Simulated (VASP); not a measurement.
Set up this calculation in VASP 6.6.1, as the native input.

- Task: single point
- Functional: PBE
- Potentials or basis: VASP PAW PBE potentials, release 64 (Si, Hf_pv)
- Cutoff: 520 eV
- k mesh: 2 × 2 × 3
- Occupations: gaussian, width 0.1 eV
- Spin: no spin polarisation
- Dipole correction: no
- Further INCAR settings: LREAL = Auto; ALGO = Fast; EDIFF = 1e-06; NBANDS = 67

The structure of Hf8Si7 (a cell with a defect) lies in POSCAR:

```
Hf8Si7
1.0
    6.9062790000      0.0000000000      0.0000000000
    0.0000000000      7.5629220000      0.0000000000
    0.0000000000      0.0000000000      5.2361000000
Si Hf
7 8
Direct
   -0.0365145978     -0.1152344292      0.3778273906
    0.4598027389      0.3762610536      0.1359141346
    0.5398037062      0.1251633958      0.8585321136
    0.9634849678      0.3655601631      0.3778325471
    0.0387308419      0.6251639247      0.6342403697
    0.4598108475      0.8740556891      0.1359265484
    0.5462436429      0.6251622058      0.8554628445
    0.1759772520      0.1251492479      0.1257021447
    0.3221385930      0.3738408250      0.6247193522
    0.6732335893      0.1251665692      0.3751112469
    0.8249785449      0.3721015502      0.8762078646
    0.1749402247      0.6251633958      0.1235146388
    0.3221446744      0.8764773721      0.6247174424
    0.6806962186      0.6251509668      0.3693323275
    0.8249821648      0.8782500996      0.8761950688
```

The input as run:

INCAR

```
  ALGO = Fast
  EDIFF = 1E-6
  ENCUT = 520
  GGA = PE
  ISIF = 2
  ISMEAR = 0
  LASPH = True
  LCHARG = False
  LREAL = Auto
  LWAVE = False
  NBANDS = 67
  NELM = 60
  PREC = Accurate
  SIGMA = 0.1
```

KPOINTS

```
k-points
0
Gamma
  2 2 3
```

Potentials or basis: VASP PAW PBE potentials, release 64 (Si, Hf_pv).

Command:

```sh
$ cat potpaw_PBE.64/Si/POTCAR potpaw_PBE.64/Hf_pv/POTCAR > POTCAR
$ mpirun -np 1 vasp_std > vasp.out
```

It gave:

| Item | Value |
| --- | --- |
| Pressure | -1.4 GPa |
| Largest force | 0.016 eV/Å |
| Band gap on the k mesh | none (metal or under the smearing width) |

Caveat: the k mesh is coarse (spacing up to 0.45 Å⁻¹), so the values aren't converged.

Run time: 5.6 min on 1 thread of Intel(R) Xeon(R) Platinum 8488C (Sapphire Rapids) (shared host), peak memory 0.38 GiB.
